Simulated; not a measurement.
Input and command of a plane-wave DFT calculation:

```yaml
crystal:
  lattice:
    - [4.5735152776, 0.0, 0.0]
    - [-2.2867576388, 3.960780415, 0.0]
    - [0.0, 0.0, 8.8268314174]
  atoms:
    - { symbol: Ba, position: [0.0, 0.0, 0.0] }
    - { symbol: Ba, position: [0.0, 0.0, 0.5] }
    - { symbol: Ag, position: [0.3333333333, 0.6666666667, 0.75] }
    - { symbol: Ag, position: [0.6666666667, 0.3333333333, 0.25] }
    - { symbol: As, position: [0.3333333333, 0.6666666667, 0.25] }
    - { symbol: As, position: [0.6666666667, 0.3333333333, 0.75] }
basis:
  ecutwfc: 420
kpoints:
  mp_grid: { grid: [9, 9, 4] }
hamiltonian:
  xc: pbe
scf:
  occupations: { method: gaussian, width: 0.1 }
output:
  forces: true
  stress: true
  eigenvalues: true
relax:
  adjacent_minimum: "off"
  f_tol: 0.01
  max_steps: 30
  cell: { stress_tol: 0.1, fix: [volume] }
```

```bash
dft run input.yaml --threads 1 --pin off --max-ram 2560MiB --backend cpu --events-out ev --progress --plain --runs-dir out
```

Processor: Arm Neoverse V1, 1 thread, on a host shared with other jobs.

Q: Estimate time, memory and problem size.

A: About 68 s on 1 thread of Arm Neoverse V1 (shared host), peak memory 0.56 GiB. It solves 53 bands at 36 k points (the mesh reduced by the symmetry that the task leaves, which can be less than the crystal's) with about 3131 plane waves, in 19 SCF iterations over 3 ionic steps.
